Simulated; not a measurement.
Crystal: MnO2.

```xyz
3
Lattice="1.4284 0.8247 4.5839 -1.4284 0.8247 4.5839 0.0000 -1.6494 4.5839" Properties=species:S:1:pos:R:3 pbc="T T T"
Mn    0.0000    0.0000    0.0000
O     0.0000    0.0000   10.1163
O     0.0000    0.0000    3.6355
```

Measurements of this composition are mostly on another form, of space group No. 136.

Base run:

```yaml
Program: an electronic-structure code
Functional: PBEsol
Potentials_or_basis: all-electron LAPW, non-relativistic
Cutoff: 418 eV
Density_cutoff: 1672 eV
Basis_error_allowed: 0.002 eV/atom
k_mesh: 11 × 11 × 11
Occupations: fermi-dirac, width 0.05 eV
Spin: collinear spin, ferromagnetic start
Starting_moments: "[4.0, 0.0, 0.0] μB"
```

Its results: band gap on the k mesh 0.75 eV, indirect (least direct gap 0.80 eV); pressure -0.8 GPa; net moment 3.00 μB per cell; site moments Mn +2.72; O +0.05 μB; largest force 0.068 eV/Å.

**Question.** After a change of settings the same cell gave: band gap on the k mesh 1.99 eV, indirect (least direct gap 2.09 eV); pressure -0.8 GPa; net moment 3.00 μB per cell; site moments Mn +2.81; O +0.02 μB; largest force 0.088 eV/Å. Which change was it?
A. functional from PBEsol to LDA; potentials or basis from all-electron LAPW, non-relativistic to all-electron LAPW, scalar-relativistic
B. potentials or basis from all-electron LAPW, non-relativistic to all-electron LAPW, inner shells corrected to Dirac's equation
C. potentials or basis from all-electron LAPW, non-relativistic to all-electron LAPW, scalar-relativistic; basis error allowed from 0.002 eV/atom to 0.001 eV/atom
D. functional from PBEsol to r2SCAN; potentials or basis from all-electron LAPW, non-relativistic to all-electron LAPW, scalar-relativistic

**Answer.** D.

Caveats: a cell with one magnetic atom can't hold antiferromagnetic order, which such compounds often take.

Not every run made on this cell is shown here.

Wall time of the runs with 3 atoms in the input: LDA band structure, 14 s; r2SCAN band structure, 20 s; PBEsol band structure (4 runs), 23 to 29 s each; PBEsol single point, 30 s. They ran on 4 threads of various AMD EPYC, Arm Neoverse and Intel Xeon processors. Launch command: `dft run input.yaml --threads 4 --pin off --max-ram 12288MiB --backend cpu --events-out ev --progress --plain --runs-dir out`. The times give a sense of scale, and aren't a controlled comparison. The hosts were shared, so the times are rough. The program was a development build.
